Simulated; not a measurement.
Theory: DFT PBE, scalar-relativistic, plane waves, PAW. All cells share a 420 eV cutoff and Γ-centred k meshes spaced about 0.3 Å⁻¹ or finer (0.25 for metals, 2π included). No spin polarisation.

All energies are static (0 K, no zero-point motion).

Compare these two cells of SrCl2, each relaxed at this level.

A.

Space group P6_3mc (No. 186). a = 4.470 Å, b = 4.470 Å, c = 12.217 Å, α = 90.00°, β = 90.00°, γ = 120.00°
```tsv
atom	site	symmetry	x	y	z
Sr	2b	3m.	0.3333	0.6667	0.1200
Cl	2b	3m.	0.6667	0.3333	0.2337
Cl	2a	3m.	0.0000	0.0000	0.5073
```

B.

Space group Fm-3m (No. 225). a = 7.039 Å, b = 7.039 Å, c = 7.039 Å, α = 90.00°, β = 90.00°, γ = 90.00°
| atom | site | symmetry | x | y | z |
| --- | --- | --- | --- | --- | --- |
| Sr | 4b | m-3m | 0.5000 | 0.0000 | 0.0000 |
| Cl | 8c | -43m | 0.2500 | 0.7500 | 0.7500 |

**Question.** Which is lower in energy, and by how much?

**Answer.** B is lower, by 44 meV/atom. A has space group P6_3mc (No. 186), 35.2 Å³/atom and a gap of 5.24 eV on its mesh; B has the fluorite type, space group Fm-3m (No. 225), 29.1 Å³/atom and a gap of 5.24 eV. Counting Cl atoms around Sr (those within 1.25 times the shortest such distance or 1.15 times the sum of covalent radii), A has Sr 6 and B has Sr 8. In A, Sr has 6 Cl at 2.93 Å; Cl on its first site has 3 Sr at 2.93 Å; Cl on its second site is surrounded by 3 Sr at 2.93 Å. In B, Sr is surrounded by 8 Cl at 3.05 Å; Cl has 4 Sr at 3.05 Å and 6 Cl at 3.52 Å. Both come from trial cells of a structure search. B has the structure into which a cell as deposited in COD relaxes.

Weakly bound directions are ill-defined at this level, which has no dispersion term (P6_3mc), and this can change margins and order among such cells. Kohn–Sham gaps at this level usually fall short of measured ones. With atoms moved at random, B came back. A had no clear such test and can be a saddle point.

Wall-clock times, where recorded: PBE cell relaxation (4 runs, 3 to 6 atoms), 3.8 s to 2.1 min each on one thread; PBE phonon run, 29 s on 3 threads. They ran on Arm Neoverse V1. Launch command of the longest: `dft run input.yaml --threads 1 --pin off --max-ram 2560MiB --backend cpu --events-out ev --progress --plain --runs-dir out`. Each time covers all that its run computed. The hosts were shared, so the times are rough. The program was a development build.
